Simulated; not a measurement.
# Na3YCl6: a trial structure relaxed, part 3 of 3

Aim: relax Na3YCl6 from this start, structure listed in a database for this formula (R-3, No. 148), and see where it ends.

DFT PBE, scalar-relativistic, plane waves, PAW. The steps go on from the part before.

## 4. Changed: ecutwfc 700 eV

input.yaml

```yaml
crystal:
  lattice:
    - [3.5578838386, 2.0541451919, 6.2955802785]
    - [-3.5578838386, 2.0541451919, 6.2955802785]
    - [0.0, -4.1082903839, 6.2955802785]
  atoms:
    - { symbol: Na, position: [0.8010692552, 0.8010692552, 0.8010692552] }
    - { symbol: Na, position: [0.5, 0.5, 0.5] }
    - { symbol: Na, position: [0.1989307448, 0.1989307448, 0.1989307448] }
    - { symbol: "Y", position: [0.0, 0.0, 0.0] }
    - { symbol: Cl, position: [0.2199861277, 0.6294296959, 0.8936543118] }
    - { symbol: Cl, position: [0.8936543118, 0.2199861277, 0.6294296959] }
    - { symbol: Cl, position: [0.6294296959, 0.8936543118, 0.2199861277] }
    - { symbol: Cl, position: [0.3705703041, 0.1063456882, 0.7800138723] }
    - { symbol: Cl, position: [0.1063456882, 0.7800138723, 0.3705703041] }
    - { symbol: Cl, position: [0.7800138723, 0.3705703041, 0.1063456882] }
basis:
  ecutwfc: "700 eV"
kpoints:
  mp_grid: { grid: [6, 6, 6] }
hamiltonian:
  xc: pbe
scf:
  occupations: { method: gaussian, width: 0.02 }
output:
  forces: true
  eigenvalues: true
  stress: true
```

On the command line:

```
dft run input.yaml --threads 1 --pin off --max-ram 2560MiB --backend cpu --events-out ev --progress --plain --runs-dir out
```

The log of the run, shortened:

```text
Warning: RAYON_NUM_THREADS=1 ignored (pool sized by the plan → 1); use --threads N
[...]
Pseudopotentials: kind: paw
Pseudopotential: Na, paw, valence charge 9, recommended cutoff 420 eV (normal), Na.paw
Pseudopotential: Y, paw, valence charge 11, recommended cutoff 420 eV (normal), Y.paw
Pseudopotential: Cl, paw, valence charge 7, recommended cutoff 420 eV (normal), Cl.paw
Functional definition: PBE
[...]
Crystal: 10 atoms, lattice volume = 276.064 Å³
[...]
  atom   5  Cl    -0.00141814     0.00165943    -0.00035880
  atom   6  Cl    -0.00072803    -0.00205786    -0.00035880
  atom   7  Cl     0.00214618     0.00039843    -0.00035880
  atom   8  Cl    -0.00214618    -0.00039843     0.00035880
[...]
--- Stress (GPa, compression-positive) ---
        0.031092       0.000000      -0.000000
       -0.000000       0.031092       0.000000
        0.000000       0.000000      -0.032665
  P = ⅓ Tr σ = 0.0098 GPa (0.098 kbar)
--- Band table (eV; the first three rows and the last of 40) ---
[...]
```

Wall time 72 s (1 thread of Arm Neoverse V1, shared host); peak memory 1.2 GiB.

```
    run     ending  energy change  pressure (GPa)  gap (eV)  force (eV/Å)  cycles     time
 step 3  converged              0             0.0      5.30          0.01       -  3.2 min
variant  converged  -0.3 meV/atom             0.0      5.30          0.01       6     72 s
```

Changing the cutoff hardly moves the energy: -0.3 meV/atom.

## 5. Results

What follows sums up all 3 parts. Changes of volume or cell count from the first structure of part 1.

Formation energies count from the elements, computed with the same settings in runs not shown here.

```
                          quantity                                                                        value
               cell (conventional)  a = 7.116 Å, b = 7.116 Å, c = 18.887 Å, α = 90.00°, β = 90.00°, γ = 120.00°
                       space group                                                                R-3 (No. 148)
                            volume                                                                27.61 Å³/atom
                   gap on the mesh                                                                      5.30 eV
formation energy from the elements                                                               -2.054 eV/atom
```

What this shows: The space group stayed R-3, and from the first guess the volume went from 26.46 to 27.61 Å³/atom. With -2.05 eV/atom it lies under the elements, which doesn't yet make it stable against other compounds of them.

The gaps are Kohn-Sham values of a semilocal functional, not quasiparticle or optical gaps. Such gaps usually fall short of the measured ones.
